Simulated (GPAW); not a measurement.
A run of GPAW 26.7.0:

run.py

```python
from ase import Atoms
from ase.eos import EquationOfState
from ase.io import Trajectory
from ase.units import GPa
from gpaw import GPAW, PW

atoms = Atoms(['Pt', 'Pt', 'S', 'S'],
              cell=[[3.49446173, 0.0, 0.0],
                    [0.0, 3.49446173, 0.0],
                    [0.0, 0.0, 6.11629389]],
              scaled_positions=[[0.0, 0.5, 0.0],
                                [0.5, 0.0, 0.5],
                                [0.0, 0.0, 0.25],
                                [0.0, 0.0, 0.75]],
              pbc=True)

traj = Trajectory('eos.traj', 'w')
volumes, energies = [], []
for x in [0.94, 0.96, 0.98, 1.0, 1.02, 1.04, 1.06]:
    a = atoms.copy()
    a.set_cell(atoms.cell * x**(1 / 3), scale_atoms=True)
    calc = GPAW(mode=PW(600),
                xc='LDA',
                kpts={'size': (6, 6, 4), 'gamma': True},
                occupations={'name': 'fermi-dirac', 'width': 0.05},
                nbands=39,
                convergence={'density': 1e-05, 'energy': 1e-05},
                maxiter=150,
                txt=f'eos-{x:.2f}.txt')
    a.calc = calc
    energies.append(a.get_potential_energy(force_consistent=True))
    volumes.append(a.get_volume())
    p = -a.get_stress()[:3].mean() / GPa
    calc.write(f'eos-{x:.2f}.gpw')
    traj.write(a)
    print(f'{x:.2f} {volumes[-1]:10.4f} A^3 {energies[-1]:14.6f} eV {p:9.3f} GPa', flush=True)

v0, e0, B = EquationOfState(volumes, energies, eos='birchmurnaghan').fit()
print(f'V0 = {v0:.4f} A^3, E0 = {e0:.6f} eV, B0 = {B / GPa:.2f} GPa')
```

Potentials or basis: the program's PAW data sets (release 1.2.1) made for this functional, pw.

Run with:

```sh
$ OMP_NUM_THREADS=1 python run.py
```

Hardware: 1 thread of Arm Neoverse V2 (shared host).

**Question.** How long does it take, and how much memory?

**Answer.** Run time: 9.3 min on 1 thread of Arm Neoverse V2, on a shared host, peak memory 0.64 GiB. Counts: scf iterations 77, plane waves 2410, bands 39, k points 48.
